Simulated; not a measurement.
# BCl₃ on several surfaces: where does it stick?

Plane-wave DFT, PBE+D3(BJ), scalar-relativistic PAW potentials, cutoff 420 eV, no spin-orbit coupling; no spin polarisation. One BCl₃ on the relaxed slab of each surface, relaxed from 2 starts; the lowest end is kept. E_ads counts from the clean slab and the free molecule, negative is bound, no zero-point or thermal terms.

```tsv
surface	area per molecule (Å²)	slab thickness (Å)
Ti (P6_3/mmc)(001), top plane Ti	29	6.9
TiC (Fm-3m)(100), top plane TiC	37	6.4
Si₃N₄ (P6_3/m)(100), top plane Si closed with OH	44	5.4
```

Task: Order the surfaces by binding, and say what becomes of the molecule.

Result:
| surface | E_ads (eV) | ends as | lowest atom over the slab (Å) |
| --- | --- | --- | --- |
| Ti (P6_3/mmc)(001), top plane Ti | -4.82 | BCl + Cl + Cl | 1.27 |
| TiC (Fm-3m)(100), top plane TiC | -1.97 | one piece | 1.60 |
| Si₃N₄ (P6_3/m)(100), top plane Si closed with OH | -0.50 | one piece | 0.76 |

Task: What does that mean for selective growth or etching at 600 K?

Result: Where it stays in one piece the residence time is τ = 10⁻¹³ s × exp(−E_ads/k_BT): TiC (Fm-3m)(100), top plane TiC 10^4 s, Si₃N₄ (P6_3/m)(100), top plane Si closed with OH 10^-9 s. Times of over a second mean that it doesn't desorb within a process step: it stays, reacts or is displaced. Where it came apart without a barrier in the relaxation, the energy is that of a reaction, and the way back is recombination. The spread of 4.32 eV between the strongest and the weakest surface is 84 k_BT, which favours Ti (P6_3/mmc)(001), top plane Ti. Selectivity in a process also hangs on barriers, coverage, defects and the groups that really cover the surface; few starts were tried, so lower ends can exist.

Slabs are thin, meshes coarse (errors of a tenth or two of an eV), and their faces ideal or simply closed, not reconstructed as in a reactor.

Cost: about 390 core-minutes for the runs cited, on Intel Xeon Platinum 8259CL (Skylake/Cascade Lake), Intel Xeon Processor @ 2.50GHz (Skylake/Cascade Lake), AMD EPYC 9R45 (Zen 5) (shared hosts).